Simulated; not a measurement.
27Al nuclear quadrupole resonance in CaAl2H8

Cell: a Materials Project structure (computed, not necessarily an observed phase), atoms as given.

Space group P-62m (No. 189); a = 10.3753, c = 3.6000 Å, γ = 120.00°.

```
site  Wyckoff  site symmetry       x       y       z
 Ca1       1a           -62m  0.0000  0.0000  0.0000
 Ca2       2d           -6..  0.3333  0.6667  0.5000
 Al4       3g            m2m  0.2818  0.0000  0.5000
 Al7       3f            m2m  0.6110  0.0000  0.0000
 H10       6k            m..  0.1595  0.4312  0.5000
 H16       3f            m2m  0.2708  0.0000  0.0000
 H19       3g            m2m  0.1240  0.0000  0.5000
 H22       3g            m2m  0.5914  0.0000  0.5000
 H25       3f            m2m  0.7672  0.0000  0.0000
 H28       6j            m..  0.1664  0.6206  0.0000
```

One atom of each set is listed.

Level of theory: DFT, PBE, plane waves and PAW, scalar-relativistic, 420 eV cutoff, Γ-centred 3×3×8 k-points, Fermi–Dirac smearing 0.02 eV.

27Al: I = 5/2, Q = 146.6 mb (year-2017 value). Static lattice, zero field.

Sites with a gradient: Al4 (3 atoms; 5 H at 1.61–1.80 Å); Al7 (3 atoms; 5 H at 1.62–1.81 Å).

(1) The simulated spectrum has lines at 1.33, 1.83, 2.00, 2.11, 4.11 MHz. Sort them into the sets that belong together, and say which site each set most likely comes from.

Answers

(1) For I = 5/2 and η = 0 the lines are 3|C_Q|/20 and twice that; η pulls their ratio below 2. At large η the states mix, and weaker lines appear at sums of the main ones; lines under 5 % of the strongest are left out. Al4: 2.00, 2.11, 4.11 MHz (|C_Q| = 7.90 MHz, η = 0.93). Al7: 1.33, 1.83 MHz (|C_Q| = 6.51 MHz, η = 0.63).

The sites follow from the calculation. Like point charges on the first shell alone (each adding as 1/d³) would give the same order.

Timing: the run behind this (33 atoms in its input) needed 39 s of wall time on one thread of Arm Neoverse V2. Launch command: `dft run input.yaml --threads 1 --pin off --max-ram 2560MiB --backend cpu --events-out ev --progress --plain --runs-dir out`. The host was shared, and the program was a development build.
